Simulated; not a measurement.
# Li2Si2O5: from the listed structure to its properties

This session takes Li2Si2O5 and sets out to find the equilibrium cell and compute bands, density of states and charges.

Program: an electronic-structure code. Level of theory: DFT PBE, scalar-relativistic, plane waves, PAW. These are calculated values, not measurements.

## Step 1: The starting structure

Symmetry: Ccc2, No. 37, orthorhombic system. Conventional cell: a = 5.807 Å, b = 14.582 Å, c = 4.773 Å, α = 90.00°, β = 90.00°, γ = 90.00°. Li (site symmetry 1) has 4 O at 1.93 to 2.04 Å as nearest neighbours. Around Si (site symmetry 1) lie 4 O at 1.56 to 1.65 Å. O (site symmetry 1) is surrounded by 1 Si at 1.56 Å and 3 Li at 1.93 to 1.98 Å. O (site symmetry 1) has 2 Si at 1.64 to 1.65 Å and 1 Li at 2.04 Å as nearest neighbours. Around O (site symmetry 2) lie 2 Si at 1.60 Å.

Structure file:

```cif
data_structure
_symmetry_space_group_name_H-M 'P 1'
_symmetry_Int_Tables_number 1
_cell_length_a 7.8479
_cell_length_b 7.8479
_cell_length_c 4.7730
_cell_angle_alpha 90.000
_cell_angle_beta 90.000
_cell_angle_gamma 136.572
_cell_volume 202.08
loop_
_atom_site_label
_atom_site_type_symbol
_atom_site_fract_x
_atom_site_fract_y
_atom_site_fract_z
_atom_site_occupancy
Li1 Li 0.90660 0.79020 0.51000 1
Li2 Li 0.09340 0.20980 0.51000 1
Li3 Li 0.20980 0.09340 0.01000 1
Li4 Li 0.79020 0.90660 0.01000 1
Si1 Si 0.49324 0.19636 0.50757 1
Si2 Si 0.50676 0.80364 0.50757 1
Si3 Si 0.80364 0.50676 0.00757 1
Si4 Si 0.19636 0.49324 0.00757 1
O1 O 0.24250 0.09810 0.59780 1
O2 O 0.75750 0.90190 0.59780 1
O3 O 0.90190 0.75750 0.09780 1
O4 O 0.09810 0.24250 0.09780 1
O5 O 0.73010 0.45470 0.67160 1
O6 O 0.26990 0.54530 0.67160 1
O7 O 0.54530 0.26990 0.17160 1
O8 O 0.45470 0.73010 0.17160 1
O9 O 0.50000 0.00000 0.56390 1
O10 O 0.00000 0.50000 0.06390 1
```

The structure comes from the Crystallography Open Database.

## Step 2: Probe: one point at the start

File input.yaml:

```yaml
crystal:
  lattice:
    - [2.9035, -7.291, 0.0]
    - [2.9035, 7.291, 0.0]
    - [0.0, 0.0, 4.773]
  atoms:
    - { symbol: Li, position: [0.9066, 0.7902, 0.51] }
    - { symbol: Li, position: [0.0934, 0.2098, 0.51] }
    - { symbol: Li, position: [0.2098, 0.0934, 0.01] }
    - { symbol: Li, position: [0.7902, 0.9066, 0.01] }
    - { symbol: Si, position: [0.49324, 0.19636, 0.50757] }
    - { symbol: Si, position: [0.50676, 0.80364, 0.50757] }
    - { symbol: Si, position: [0.80364, 0.50676, 0.00757] }
    - { symbol: Si, position: [0.19636, 0.49324, 0.00757] }
    - { symbol: O, position: [0.2425, 0.0981, 0.5978] }
    - { symbol: O, position: [0.7575, 0.9019, 0.5978] }
    - { symbol: O, position: [0.9019, 0.7575, 0.0978] }
    - { symbol: O, position: [0.0981, 0.2425, 0.0978] }
    - { symbol: O, position: [0.7301, 0.4547, 0.6716] }
    - { symbol: O, position: [0.2699, 0.5453, 0.6716] }
    - { symbol: O, position: [0.5453, 0.2699, 0.1716] }
    - { symbol: O, position: [0.4547, 0.7301, 0.1716] }
    - { symbol: O, position: [0.5, 0.0, 0.5639] }
    - { symbol: O, position: [0.0, 0.5, 0.0639] }
basis:
  ecutwfc: 420
kpoints:
  mp_grid: { grid: [4, 4, 4] }
hamiltonian:
  xc: pbe
scf:
  occupations: { method: gaussian, width: 0.1 }
output:
  forces: true
  stress: true
  eigenvalues: true
```

Started as:

```
$ dft run input.yaml --threads 8 --pin off --max-ram 22528MiB --backend cpu --events-out ev --progress --plain --runs-dir out
```

Log, cut to the lines that bear on the results:

```text
Warning: RAYON_NUM_THREADS=8 ignored (pool sized by the plan → 8); use --threads N
[...]
Pseudopotentials: kind: paw
Pseudopotential: Li, paw, valence charge 3, recommended cutoff 420 eV (normal), Li.paw
Pseudopotential: Si, paw, valence charge 4, recommended cutoff 420 eV (normal), Si.paw
Pseudopotential: O, paw, valence charge 6, recommended cutoff 420 eV (normal), O.paw
Functional definition: PBE
[...]
Crystal: 18 atoms, lattice volume = 202.083 Å³
Basis set: ecut = 420 eV, 3935 PW (Γ), exchange–correlation on 108×108×64 points (8 copies of the dense FFT grid, shifted against one another)
Bands: 62, of which v1, the nominal top of the filled ones, is band 44 counted from 1 (43 counted from 0)
Symmetry: 4 space group operations
[...]
E sigma→0 (E₀):  -9058.671034 eV
Fermi energy:    5.512214 eV
[...]
--- Forces (eV/Å), atoms counted from 1 ---
  atom   1  Li    -0.03179229     0.01629483    -0.09062745
  atom   2  Li     0.03179229    -0.01629483    -0.09062745
  atom   3  Li     0.03179229     0.01629483    -0.09062745
  atom   4  Li    -0.03179229    -0.01629483    -0.09062745
  atom   5  Si     0.30962970    -0.05541006    -0.35805344
  atom   6  Si    -0.30962970     0.05541006    -0.35805344
  atom   7  Si    -0.30962970    -0.05541006    -0.35805344
  atom   8  Si     0.30962970     0.05541006    -0.35805344
[...]
--- Stress (GPa, compression-positive) ---
        7.746089       0.000000       0.000000
        0.000000       8.498034       0.000000
        0.000000       0.000000       5.171516
  P = ⅓ Tr σ = 7.1385 GPa (71.385 kbar)
--- Band table (eV; the first three rows and the last of 21) ---
[...]
```

Wall time 3 s (8 threads of Arm Neoverse V1, shared host); peak memory 0.82 GiB.

From the probe: pressure 7.1 GPa, largest force 1.24 eV/Å, gap on this mesh 5.48 eV. With stress or forces this large, a rough relaxation on a coarse mesh goes ahead of the careful one.

[end of part 1 of 4]
